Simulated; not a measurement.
NaNiO2:

```
CELL_PARAMETERS angstrom
2.66500 -1.43000 0.00000
2.66500 1.43000 0.00000
-1.95766 0.00000 5.23600
ATOMIC_POSITIONS crystal
Ni 0.00000 0.00000 0.00000
Na 0.50000 0.50000 0.50000
O 0.72200 0.72200 0.20500
O 0.27800 0.27800 0.79500
```

- Program: an electronic-structure code
- Task: relaxation of cell and atoms
- Functional: PBEsol
- Potentials or basis: built-in PAW
- Cutoff: 420 eV (not typed: the program's choice for these potentials)
- k mesh: 11 × 11 × 5
- Occupations: fermi-dirac, width 0.05 eV
- Spin: collinear spin, ferromagnetic start
- Starting moments: [1.0, 0.0, 0.0, 0.0] μB

At the start: volume 9.98 Å³/atom.

Q: Where does the relaxation end?

A: It ends after 10 steps and the volume is 9.77 Å³/atom (-2.1 %); space group C2/m (No. 12, to 0.05 Å); moment 1.00 μB per cell.

The path:
```tsv
step	energy change (eV)	largest force (eV/Å)	volume (Å³)
1	0.0000	1.2327	39.91
2	-0.0784	0.6337	39.49
3	-0.1073	0.0498	38.89
4	-0.1075	0.0364	39.04
5	-0.1076	0.0319	39.12
6	-0.1080	0.0038	39.12
7	-0.1080	0.0011	39.12
8	-0.1049	0.0017	39.12
9	-0.1051	0.0005	39.09
10	-0.1050	0.0005	39.09
```

Final structure:
```
Ni Na O
1.0
     2.67539   -1.41606    0.00255
     2.67539    1.41606    0.00255
    -1.96029    0.00000    5.15649
Ni Na O
1 1 2
Direct
  0.00000 0.00000 0.00000
  0.50000 0.50000 0.50000
  0.71359 0.71359 0.19325
  0.28641 0.28641 0.80675
```

Caveat: the plane-wave basis is chosen anew once the cell has moved, so the energies of steps on either side of that aren't comparable; the pressure holds a Pulay correction of +0.7 GPa for the finite cutoff; a cell with one magnetic atom can't hold antiferromagnetic order, which such compounds often take; the PAW data sets come from PBE, with cores solved anew for the run's functional, which leaves a small shift of forces and pressure.

The PBEsol cell relaxation behind this (4 atoms in its input) took 34 s of wall time on 2 threads of AMD EPYC 9R45 (Zen 5), with a peak memory of 0.6 GiB. The command was `dft run input.yaml --threads 2 --pin off --max-ram 5632MiB --backend cpu --events-out ev --progress --plain --runs-dir out`. The host was shared with other jobs. The program was a development build.
